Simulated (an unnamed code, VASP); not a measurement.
# Two plane-wave programs on TiO

The input INCAR:

```
SYSTEM = TiO
PREC = Accurate ; ENCUT = 520
EDIFF = 1E-7 ; ISMEAR = -1
SIGMA = 0.05 ; LREAL = .False.
LASPH = .True. ; NELM = 60
ALGO = Normal ; ISIF = 2
LWAVE = .False. ; LCHARG = .False.
GGA = PS ; NBANDS = 16
```

KPOINTS

```
regular mesh
0
Gamma
  10 10 8
  0 0 0
```

File POSCAR:

```
TiO
1.0
    3.0708861530      0.0000000000      0.0000000000
   -1.5354430765      2.6594654206      0.0000000000
    0.0000000000      0.0000000000      3.2803062017
Ti O
1 1
Direct
    0.6666666667      0.3333333333      0.0000000000
    0.0000000000      0.0000000000      0.5000000000
```

Contents of input.yaml:

```yaml
crystal:
  lattice:
    - [3.070886153, 0.0, 0.0]
    - [-1.5354430765, 2.6594654206, 0.0]
    - [0.0, 0.0, 3.2803062017]
  atoms:
    - { symbol: Ti, position: [0.6666666667, 0.3333333333, 0.0] }
    - { symbol: O, position: [0.0, 0.0, 0.5] }
hamiltonian:
  xc: pbesol
  pseudopotentials: { kind: paw }
kpoints:
  mp_grid: { grid: [10, 10, 8] }
scf:
  occupations: { method: fermi_dirac, width: 0.05 }
output:
  forces: true
  stress: true
  eigenvalues: true
  write_density: true
  write_potential: true
  elf: true
  volumetric_format: npy
```

Change from the starting cell: volume scaled by 1.04.

Alike in both runs: task single point; functional PBEsol; k mesh 10 × 10 × 8; occupations fermi-dirac, width 0.05 eV; no spin polarisation.

```csv
,VASP,unnamed code
version,VASP 6.6.1,unnamed code
potentials or method,"VASP PAW PBE potentials, release 64 (Ti_sv, O)",unnamed-code PAW
plane-wave cutoff (eV),520,420
valence electrons in the cell,18,18
```

The unnamed code gave:

| Quantity | Value |
| --- | --- |
| gap on the k mesh at the Fermi level (eV) | none |
| pressure (GPa) | -41.6 |
| largest component of the traceless stress (GPa) | 12.61 |

**Question.** Which values does VASP return?

**Answer.** gap on the k mesh at the Fermi level (eV): none; pressure (GPa): -41.5; largest component of the traceless stress (GPa): 12.67.

A gap of «none» marks a metal or a gap that the smearing closes.

Caveats: semilocal functionals often make such compounds metallic where correlation or magnetic order opens a gap, which also shifts bond lengths; the cell as given lies far from equilibrium (VASP); the potentials were made for another functional, which shifts forces and pressure (VASP); the pressure holds a Pulay correction of +0.5 GPa for the finite cutoff (unnamed code); the PAW data sets come from PBE, with cores solved anew for the run's functional, which leaves a small shift of forces and pressure (unnamed code).

Run times:

- unnamed code: 2.7 s of wall time on 1 thread of an Intel Xeon at 2.3 GHz, started by `dft run input.yaml --threads 1 --pin off --max-ram 3584MiB --backend cpu --events-out ev --progress --plain --runs-dir out`.

Each run was timed once on a host shared with other jobs, which can slow it. A run may also have computed things that aren't shown. The unnamed code was a development build.
